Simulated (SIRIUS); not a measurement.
# ZnCdTeSe (R3m) in SIRIUS: equation of state, part 3 of 3

SIRIUS 7.12.0.

## Step 5: Equation of state, PBEsol, 30.43 Å³/atom (volume scaled by 1.02)

The input, sirius.json:

```json
{
  "control": {
    "processing_unit": "cpu",
    "std_evp_solver_name": "lapack",
    "gen_evp_solver_name": "lapack",
    "verbosity": 2,
    "print_forces": false,
    "ortho_rf": true,
    "use_second_variation": true,
    "rmt_max": 3.0,
    "num_bands_to_print": 24,
    "save_wf": true
  },
  "parameters": {
    "electronic_structure_method": "full_potential_lapwlo",
    "xc_functionals": ["XC_GGA_X_PBE_SOL", "XC_GGA_C_PBE_SOL"],
    "core_relativity": "dirac",
    "valence_relativity": "iora",
    "num_fv_states": 52,
    "smearing": "fermi_dirac",
    "smearing_width": 0.0018374661,
    "pw_cutoff": 20,
    "gk_cutoff": 3.56,
    "lmax_apw": 10,
    "lmax_rho": 8,
    "lmax_pot": 8,
    "num_mag_dims": 0,
    "auto_rmt": 0,
    "ngridk": [7, 7, 7],
    "shiftk": [0, 0, 0],
    "num_dft_iter": 80,
    "energy_tol": 1e-07,
    "density_tol": 1e-05,
    "use_symmetry": true
  },
  "settings": {"tol_ne": 1e-10},
  "iterative_solver": {"type": "exact"},
  "mixer": {"type": "anderson", "beta": 0.5, "max_history": 8},
  "unit_cell": {
    "lattice_vectors": [
      [4.1572127075, 2.4001678758, 13.7200209225],
      [-4.1572127075, 2.4001678758, 13.7200209225],
      [0.0, -4.8003357514, 13.7200209225]
    ],
    "atom_types": ["Cd", "Se", "Te", "Zn"],
    "atom_files": {"Cd": "Cd.json", "Se": "Se.json", "Te": "Te.json", "Zn": "Zn.json"},
    "atoms": {
      "Cd": [[0.11829467, 0.11829467, 0.11829467]],
      "Se": [[0.994869, 0.994869, 0.994869]],
      "Te": [[0.50668633, 0.50668633, 0.50668633]],
      "Zn": [[0.63015, 0.63015, 0.63015]]
    }
  }
}
```

The input, Cd.json:

```json
{
  "name": "cadmium",
  "symbol": "Cd",
  "number": 48,
  "mass": 112.411,
  "rmin": 1e-06,
  "rmt": 2.5,
  "nrmt": 800,
  "rinf": 14.45,
  "core": "1s2s2p3s3p3d",
  "valence": [
    {"basis": [{"enu": -0.09, "dme": 0, "n": 0, "auto": 0}, {"enu": -0.09, "dme": 1, "n": 0, "auto": 0}]},
[... 18 lines left out ...]
      "l": 1,
      "basis": [{"enu": -2.2296, "dme": 0, "n": 4, "auto": 1}, {"enu": -2.2296, "dme": 1, "n": 4, "auto": 1}]
    },
    {
      "l": 1,
      "basis": [{"enu": -2.2296, "dme": 1, "n": 4, "auto": 1}, {"enu": 0.01, "dme": 0, "n": 0, "auto": 0}]
    },
    {"l": 1, "basis": [{"enu": 0.01, "dme": 0, "n": 0, "auto": 0}, {"enu": 2.954, "dme": 0, "n": 0, "auto": 0}]},
    {
      "l": 2,
      "basis": [{"enu": -0.0502, "dme": 0, "n": 0, "auto": 0}, {"enu": -0.0502, "dme": 1, "n": 0, "auto": 0}]
    },
    {
      "l": 2,
      "basis": [{"enu": -0.0502, "dme": 1, "n": 0, "auto": 0}, {"enu": -0.0502, "dme": 2, "n": 0, "auto": 0}]
    },
    {
      "l": 2,
      "basis": [{"enu": -0.0502, "dme": 0, "n": 0, "auto": 0}, {"enu": 2.4458, "dme": 0, "n": 0, "auto": 0}]
    },
    {"l": 3, "basis": [{"enu": 0.01, "dme": 0, "n": 0, "auto": 0}, {"enu": 0.01, "dme": 1, "n": 0, "auto": 0}]},
    {"l": 3, "basis": [{"enu": 0.01, "dme": 0, "n": 0, "auto": 0}, {"enu": 2.794, "dme": 0, "n": 0, "auto": 0}]}
  ],
  "free_atom": [... radial grid and density of the free atom, the start of the SCF ...]
}
```

The input, Se.json:

```json
{
  "name": "selenium",
  "symbol": "Se",
[... 28 lines left out ...]
    {
      "l": 1,
      "basis": [{"enu": -5.3506, "dme": 0, "n": 3, "auto": 1}, {"enu": -5.3506, "dme": 1, "n": 3, "auto": 1}]
    },
    {
      "l": 1,
      "basis": [{"enu": -5.3506, "dme": 1, "n": 3, "auto": 1}, {"enu": 0.01, "dme": 0, "n": 0, "auto": 0}]
    },
    {"l": 1, "basis": [{"enu": 0.01, "dme": 0, "n": 0, "auto": 0}, {"enu": 3.3136, "dme": 0, "n": 0, "auto": 0}]},
    {"l": 2, "basis": [{"enu": 0.01, "dme": 0, "n": 0, "auto": 0}, {"enu": 0.01, "dme": 1, "n": 0, "auto": 0}]},
    {
      "l": 2,
      "basis": [{"enu": -1.7095, "dme": 0, "n": 3, "auto": 1}, {"enu": -1.7095, "dme": 1, "n": 3, "auto": 1}]
    },
    {
      "l": 2,
      "basis": [{"enu": -1.7095, "dme": 1, "n": 3, "auto": 1}, {"enu": 0.01, "dme": 0, "n": 0, "auto": 0}]
    },
    {"l": 2, "basis": [{"enu": 0.01, "dme": 0, "n": 0, "auto": 0}, {"enu": 3.7446, "dme": 0, "n": 0, "auto": 0}]},
    {"l": 3, "basis": [{"enu": 0.01, "dme": 0, "n": 0, "auto": 0}, {"enu": 0.01, "dme": 1, "n": 0, "auto": 0}]},
    {"l": 3, "basis": [{"enu": 0.01, "dme": 0, "n": 0, "auto": 0}, {"enu": 3.1341, "dme": 0, "n": 0, "auto": 0}]}
  ],
  "free_atom": [... radial grid and density of the free atom, the start of the SCF ...]
}
```

The input, Te.json:

```json
{
  "name": "tellurium",
  "symbol": "Te",
  "number": 52,
  "mass": 127.6,
  "rmin": 1e-06,
  "rmt": 2.5,
  "nrmt": 800,
  "rinf": 14.28,
  "core": "1s2s2p3s3p3d",
  "valence": [
[... 27 lines left out ...]
    },
    {"l": 1, "basis": [{"enu": -3.956, "dme": 1, "n": 4, "auto": 1}, {"enu": 0.01, "dme": 0, "n": 0, "auto": 0}]},
    {"l": 1, "basis": [{"enu": 0.01, "dme": 0, "n": 0, "auto": 0}, {"enu": 2.954, "dme": 0, "n": 0, "auto": 0}]},
    {"l": 2, "basis": [{"enu": 0.01, "dme": 0, "n": 0, "auto": 0}, {"enu": 0.01, "dme": 1, "n": 0, "auto": 0}]},
    {
      "l": 2,
      "basis": [{"enu": -1.3002, "dme": 0, "n": 4, "auto": 1}, {"enu": -1.3002, "dme": 1, "n": 4, "auto": 1}]
    },
    {
      "l": 2,
      "basis": [{"enu": -1.3002, "dme": 1, "n": 4, "auto": 1}, {"enu": 0.01, "dme": 0, "n": 0, "auto": 0}]
    },
    {"l": 2, "basis": [{"enu": 0.01, "dme": 0, "n": 0, "auto": 0}, {"enu": 3.338, "dme": 0, "n": 0, "auto": 0}]},
    {"l": 3, "basis": [{"enu": 0.01, "dme": 0, "n": 0, "auto": 0}, {"enu": 0.01, "dme": 1, "n": 0, "auto": 0}]},
    {"l": 3, "basis": [{"enu": 0.01, "dme": 0, "n": 0, "auto": 0}, {"enu": 2.794, "dme": 0, "n": 0, "auto": 0}]}
  ],
  "free_atom": [... radial grid and density of the free atom, the start of the SCF ...]
}
```

The input, Zn.json:

```json
{
  "name": "zinc",
  "symbol": "Zn",
  "number": 30,
  "mass": 65.38,
  "rmin": 1e-06,
  "rmt": 2.36,
  "nrmt": 800,
  "rinf": 14.28,
  "core": "1s2s2p",
  "valence": [
    {"basis": [{"enu": -0.09, "dme": 0, "n": 0, "auto": 0}, {"enu": -0.09, "dme": 1, "n": 0, "auto": 0}]},
[... 18 lines left out ...]
      "l": 1,
      "basis": [{"enu": -2.8179, "dme": 0, "n": 3, "auto": 1}, {"enu": -2.8179, "dme": 1, "n": 3, "auto": 1}]
    },
    {
      "l": 1,
      "basis": [{"enu": -2.8179, "dme": 1, "n": 3, "auto": 1}, {"enu": 0.01, "dme": 0, "n": 0, "auto": 0}]
    },
    {"l": 1, "basis": [{"enu": 0.01, "dme": 0, "n": 0, "auto": 0}, {"enu": 3.3136, "dme": 0, "n": 0, "auto": 0}]},
    {
      "l": 2,
      "basis": [{"enu": -0.0181, "dme": 0, "n": 0, "auto": 0}, {"enu": -0.0181, "dme": 1, "n": 0, "auto": 0}]
    },
    {
      "l": 2,
      "basis": [{"enu": -0.0181, "dme": 1, "n": 0, "auto": 0}, {"enu": -0.0181, "dme": 2, "n": 0, "auto": 0}]
    },
    {
      "l": 2,
      "basis": [{"enu": -0.0181, "dme": 0, "n": 0, "auto": 0}, {"enu": 2.7829, "dme": 0, "n": 0, "auto": 0}]
    },
    {"l": 3, "basis": [{"enu": 0.01, "dme": 0, "n": 0, "auto": 0}, {"enu": 0.01, "dme": 1, "n": 0, "auto": 0}]},
    {"l": 3, "basis": [{"enu": 0.01, "dme": 0, "n": 0, "auto": 0}, {"enu": 3.1341, "dme": 0, "n": 0, "auto": 0}]}
  ],
  "free_atom": [... radial grid and density of the free atom, the start of the SCF ...]
}
```

The input, sirius_start.json:

```json
{
  "control": {
    "processing_unit": "cpu",
    "std_evp_solver_name": "lapack",
    "gen_evp_solver_name": "lapack",
    "verbosity": 1,
    "print_forces": false,
    "ortho_rf": true,
    "use_second_variation": true,
    "rmt_max": 3.0,
    "num_bands_to_print": 24,
    "save_wf": false
  },
  "parameters": {
    "electronic_structure_method": "full_potential_lapwlo",
    "xc_functionals": ["XC_LDA_X", "XC_LDA_C_PW"],
    "core_relativity": "dirac",
    "valence_relativity": "iora",
    "num_fv_states": 52,
    "smearing": "fermi_dirac",
    "smearing_width": 0.0055123983,
    "pw_cutoff": 20,
    "gk_cutoff": 2.85,
    "lmax_apw": 10,
    "lmax_rho": 8,
    "lmax_pot": 8,
    "num_mag_dims": 0,
    "auto_rmt": 0,
    "ngridk": [3, 3, 3],
    "shiftk": [0, 0, 0],
    "num_dft_iter": 30,
    "energy_tol": 0.01,
    "density_tol": 0.05,
    "use_symmetry": true
  },
  "settings": {"tol_ne": 1e-10},
  "iterative_solver": {"type": "exact"},
  "mixer": {"type": "anderson", "beta": 0.5, "max_history": 8},
  "unit_cell": {
    "lattice_vectors": [
      [4.1572127075, 2.4001678758, 13.7200209225],
      [-4.1572127075, 2.4001678758, 13.7200209225],
      [0.0, -4.8003357514, 13.7200209225]
    ],
    "atom_types": ["Cd", "Se", "Te", "Zn"],
    "atom_files": {"Cd": "Cd.json", "Se": "Se.json", "Te": "Te.json", "Zn": "Zn.json"},
    "atoms": {
      "Cd": [[0.11829467, 0.11829467, 0.11829467]],
      "Se": [[0.994869, 0.994869, 0.994869]],
      "Te": [[0.50668633, 0.50668633, 0.50668633]],
      "Zn": [[0.63015, 0.63015, 0.63015]]
    }
  }
}
```

The run is started by

```bash
$ OMP_NUM_THREADS=2 sirius.scf --input=sirius_start.json --output=start.json
$ OMP_NUM_THREADS=2 sirius.scf --input=sirius.json --output=output.json --task=1
```

Wall time 6.8 min (2 threads of Intel Xeon Platinum 8375C at 2.90GHz (Ice Lake), shared host); peak memory 1.4 GiB.

Results (log left out):

| Property | Result |
| --- | --- |
| Free energy | -452001.0920 eV |
| Band gap on the k mesh | none (metal or under the smearing width) |
| All electrons inside the program's atomic spheres | Te 49.72; Cd 46.43; Se 32.32; Zn 28.68 (radii Cd 2.5, Se 2.36, Te 2.5, Zn 2.36 bohr) |

## Step 6: Equation of state, PBEsol, 31.03 Å³/atom (volume scaled by 1.04)

sirius.json: that of step 5 with these lines changed.

```diff
@@ -40,5 +40,5 @@
     "lattice_vectors": [
-      [4.1572127075, 2.4001678758, 13.7200209225],
-      [-4.1572127075, 2.4001678758, 13.7200209225],
-      [0.0, -4.8003357514, 13.7200209225]
+      [4.1842083515, 2.4157538181, 13.8091144638],
+      [-4.1842083515, 2.4157538181, 13.8091144638],
+      [0.0, -4.8315076362, 13.8091144638]
     ],
```

Cd.json is that of step 5.

Se.json is that of step 5.

Te.json is that of step 5.

Zn.json is that of step 5.

sirius_start.json: that of step 5 with these lines changed.

```diff
@@ -40,5 +40,5 @@
     "lattice_vectors": [
-      [4.1572127075, 2.4001678758, 13.7200209225],
-      [-4.1572127075, 2.4001678758, 13.7200209225],
-      [0.0, -4.8003357514, 13.7200209225]
+      [4.1842083515, 2.4157538181, 13.8091144638],
+      [-4.1842083515, 2.4157538181, 13.8091144638],
+      [0.0, -4.8315076362, 13.8091144638]
     ],
```

Potentials or basis: all-electron FP-LAPW, apw+lo standard.

The run is started by

```bash
$ OMP_NUM_THREADS=2 sirius.scf --input=sirius_start.json --output=start.json
$ OMP_NUM_THREADS=2 sirius.scf --input=sirius.json --output=output.json --task=1
```

It took 6.2 min on 2 threads of Intel Xeon Platinum 8375C at 2.90GHz (Ice Lake), shared host; peak memory 1.4 GiB.

It converged, with:

```yaml
Free_energy: -452001.0368 eV
Band_gap_on_the_k_mesh: none (metal or under the smearing width)
All_electrons_inside_the_program's_atomic_spheres: Te 49.71; Cd 46.42; Se 32.31; Zn 28.67 (radii Cd 2.5, Se 2.36, Te 2.5, Zn 2.36 bohr)
```

## Step 7: Equation of state, PBEsol, 31.62 Å³/atom (volume scaled by 1.06)

sirius.json: that of step 6 with these lines changed.

```diff
@@ -40,5 +40,5 @@
     "lattice_vectors": [
-      [4.1842083515, 2.4157538181, 13.8091144638],
-      [-4.1842083515, 2.4157538181, 13.8091144638],
-      [0.0, -4.8315076362, 13.8091144638]
+      [4.2108600788, 2.4311412001, 13.8970729784],
+      [-4.2108600788, 2.4311412001, 13.8970729784],
+      [0.0, -4.8622823999, 13.8970729784]
     ],
```

The input, Cd.json:

```json
{
  "name": "cadmium",
  "symbol": "Cd",
  "number": 48,
  "mass": 112.411,
  "rmin": 1e-06,
  "rmt": 2.5,
[... 18 lines left out ...]
    {"l": 1, "basis": [{"enu": 0.0, "dme": 0, "n": 0, "auto": 0}, {"enu": 0.0, "dme": 1, "n": 0, "auto": 0}]},
    {
      "l": 1,
      "basis": [{"enu": -2.2396, "dme": 0, "n": 4, "auto": 1}, {"enu": -2.2396, "dme": 1, "n": 4, "auto": 1}]
    },
    {"l": 1, "basis": [{"enu": -2.2396, "dme": 1, "n": 4, "auto": 1}, {"enu": 0.0, "dme": 0, "n": 0, "auto": 0}]},
    {"l": 1, "basis": [{"enu": 0.0, "dme": 0, "n": 0, "auto": 0}, {"enu": 2.944, "dme": 0, "n": 0, "auto": 0}]},
    {
      "l": 2,
      "basis": [{"enu": -0.0602, "dme": 0, "n": 0, "auto": 0}, {"enu": -0.0602, "dme": 1, "n": 0, "auto": 0}]
    },
    {
      "l": 2,
      "basis": [{"enu": -0.0602, "dme": 1, "n": 0, "auto": 0}, {"enu": -0.0602, "dme": 2, "n": 0, "auto": 0}]
    },
    {
      "l": 2,
      "basis": [{"enu": -0.0602, "dme": 0, "n": 0, "auto": 0}, {"enu": 2.4358, "dme": 0, "n": 0, "auto": 0}]
    },
    {"l": 3, "basis": [{"enu": 0.0, "dme": 0, "n": 0, "auto": 0}, {"enu": 0.0, "dme": 1, "n": 0, "auto": 0}]},
    {"l": 3, "basis": [{"enu": 0.0, "dme": 0, "n": 0, "auto": 0}, {"enu": 2.784, "dme": 0, "n": 0, "auto": 0}]}
  ],
  "free_atom": [... radial grid and density of the free atom, the start of the SCF ...]
}
```

The input, Se.json:

```json
{
  "name": "selenium",
  "symbol": "Se",
  "number": 34,
  "mass": 78.96,
  "rmin": 1e-06,
[... 25 lines left out ...]
    {
      "l": 1,
      "basis": [{"enu": -5.3606, "dme": 0, "n": 3, "auto": 1}, {"enu": -5.3606, "dme": 1, "n": 3, "auto": 1}]
    },
    {"l": 1, "basis": [{"enu": -5.3606, "dme": 1, "n": 3, "auto": 1}, {"enu": 0.0, "dme": 0, "n": 0, "auto": 0}]},
    {"l": 1, "basis": [{"enu": 0.0, "dme": 0, "n": 0, "auto": 0}, {"enu": 3.3036, "dme": 0, "n": 0, "auto": 0}]},
    {"l": 2, "basis": [{"enu": 0.0, "dme": 0, "n": 0, "auto": 0}, {"enu": 0.0, "dme": 1, "n": 0, "auto": 0}]},
    {
      "l": 2,
      "basis": [{"enu": -1.7195, "dme": 0, "n": 3, "auto": 1}, {"enu": -1.7195, "dme": 1, "n": 3, "auto": 1}]
    },
    {"l": 2, "basis": [{"enu": -1.7195, "dme": 1, "n": 3, "auto": 1}, {"enu": 0.0, "dme": 0, "n": 0, "auto": 0}]},
    {"l": 2, "basis": [{"enu": 0.0, "dme": 0, "n": 0, "auto": 0}, {"enu": 3.7346, "dme": 0, "n": 0, "auto": 0}]},
    {"l": 3, "basis": [{"enu": 0.0, "dme": 0, "n": 0, "auto": 0}, {"enu": 0.0, "dme": 1, "n": 0, "auto": 0}]},
    {"l": 3, "basis": [{"enu": 0.0, "dme": 0, "n": 0, "auto": 0}, {"enu": 3.1241, "dme": 0, "n": 0, "auto": 0}]}
  ],
  "free_atom": [... radial grid and density of the free atom, the start of the SCF ...]
}
```

The input, Te.json:

```json
{
  "name": "tellurium",
  "symbol": "Te",
  "number": 52,
  "mass": 127.6,
  "rmin": 1e-06,
  "rmt": 2.5,
  "nrmt": 800,
  "rinf": 14.28,
[... 26 lines left out ...]
    {
      "l": 1,
      "basis": [{"enu": -3.966, "dme": 0, "n": 4, "auto": 1}, {"enu": -3.966, "dme": 1, "n": 4, "auto": 1}]
    },
    {"l": 1, "basis": [{"enu": -3.966, "dme": 1, "n": 4, "auto": 1}, {"enu": 0.0, "dme": 0, "n": 0, "auto": 0}]},
    {"l": 1, "basis": [{"enu": 0.0, "dme": 0, "n": 0, "auto": 0}, {"enu": 2.944, "dme": 0, "n": 0, "auto": 0}]},
    {"l": 2, "basis": [{"enu": 0.0, "dme": 0, "n": 0, "auto": 0}, {"enu": 0.0, "dme": 1, "n": 0, "auto": 0}]},
    {
      "l": 2,
      "basis": [{"enu": -1.3102, "dme": 0, "n": 4, "auto": 1}, {"enu": -1.3102, "dme": 1, "n": 4, "auto": 1}]
    },
    {"l": 2, "basis": [{"enu": -1.3102, "dme": 1, "n": 4, "auto": 1}, {"enu": 0.0, "dme": 0, "n": 0, "auto": 0}]},
    {"l": 2, "basis": [{"enu": 0.0, "dme": 0, "n": 0, "auto": 0}, {"enu": 3.328, "dme": 0, "n": 0, "auto": 0}]},
    {"l": 3, "basis": [{"enu": 0.0, "dme": 0, "n": 0, "auto": 0}, {"enu": 0.0, "dme": 1, "n": 0, "auto": 0}]},
    {"l": 3, "basis": [{"enu": 0.0, "dme": 0, "n": 0, "auto": 0}, {"enu": 2.784, "dme": 0, "n": 0, "auto": 0}]}
  ],
  "free_atom": [... radial grid and density of the free atom, the start of the SCF ...]
}
```

The input, Zn.json:

```json
{
  "name": "zinc",
  "symbol": "Zn",
  "number": 30,
  "mass": 65.38,
  "rmin": 1e-06,
  "rmt": 2.36,
[... 18 lines left out ...]
    {"l": 1, "basis": [{"enu": 0.0, "dme": 0, "n": 0, "auto": 0}, {"enu": 0.0, "dme": 1, "n": 0, "auto": 0}]},
    {
      "l": 1,
      "basis": [{"enu": -2.8279, "dme": 0, "n": 3, "auto": 1}, {"enu": -2.8279, "dme": 1, "n": 3, "auto": 1}]
    },
    {"l": 1, "basis": [{"enu": -2.8279, "dme": 1, "n": 3, "auto": 1}, {"enu": 0.0, "dme": 0, "n": 0, "auto": 0}]},
    {"l": 1, "basis": [{"enu": 0.0, "dme": 0, "n": 0, "auto": 0}, {"enu": 3.3036, "dme": 0, "n": 0, "auto": 0}]},
    {
      "l": 2,
      "basis": [{"enu": -0.028, "dme": 0, "n": 0, "auto": 0}, {"enu": -0.028, "dme": 1, "n": 0, "auto": 0}]
    },
    {
      "l": 2,
      "basis": [{"enu": -0.028, "dme": 1, "n": 0, "auto": 0}, {"enu": -0.028, "dme": 2, "n": 0, "auto": 0}]
    },
    {
      "l": 2,
      "basis": [{"enu": -0.028, "dme": 0, "n": 0, "auto": 0}, {"enu": 2.7729, "dme": 0, "n": 0, "auto": 0}]
    },
    {"l": 3, "basis": [{"enu": 0.0, "dme": 0, "n": 0, "auto": 0}, {"enu": 0.0, "dme": 1, "n": 0, "auto": 0}]},
    {"l": 3, "basis": [{"enu": 0.0, "dme": 0, "n": 0, "auto": 0}, {"enu": 3.1241, "dme": 0, "n": 0, "auto": 0}]}
  ],
  "free_atom": [... radial grid and density of the free atom, the start of the SCF ...]
}
```

sirius_start.json: that of step 6 with these lines changed.

```diff
@@ -40,5 +40,5 @@
     "lattice_vectors": [
-      [4.1842083515, 2.4157538181, 13.8091144638],
-      [-4.1842083515, 2.4157538181, 13.8091144638],
-      [0.0, -4.8315076362, 13.8091144638]
+      [4.2108600788, 2.4311412001, 13.8970729784],
+      [-4.2108600788, 2.4311412001, 13.8970729784],
+      [0.0, -4.8622823999, 13.8970729784]
     ],
```

The run is started by

```bash
$ OMP_NUM_THREADS=2 sirius.scf --input=sirius_start.json --output=start.json
$ OMP_NUM_THREADS=2 sirius.scf --input=sirius.json --output=output.json --task=1
```

It took 6.6 min on 2 threads of Intel Xeon Platinum 8375C at 2.90GHz (Ice Lake), shared host; peak memory 1.4 GiB.

The run converged. Its results:

```yaml
Free_energy: -452000.9729 eV
Band_gap_on_the_k_mesh: none (metal or under the smearing width)
All_electrons_inside_the_program's_atomic_spheres: Te 49.70; Cd 46.40; Se 32.30; Zn 28.65 (radii Cd 2.5, Se 2.36, Te 2.5, Zn 2.36 bohr)
```

## Step 8: Equation of state, PBEsol

This step only gathers the single runs of the series.

Results:

```
Equilibrium volume                        : 28.07 Å³/atom (rough: see the caveat)
Bulk modulus at fixed shape and positions : 52 GPa (rough)
```

Energy against volume, from the lowest point:
```
volume (Å³/atom)  energy (meV/atom)
          28.043               0.00
          28.639               1.73
          29.236               7.19
          29.833              15.71
          30.429              27.08
          31.026              40.88
          31.623              56.85
```

Caveat: the minimum lies near or beyond the end of the volumes run; the cell was scaled at fixed shape and fractional positions, which overstates the stiffness of a crystal with free parameters, most of all of layers and chains. The run has no spin-orbit coupling, so splittings on Te are missing.
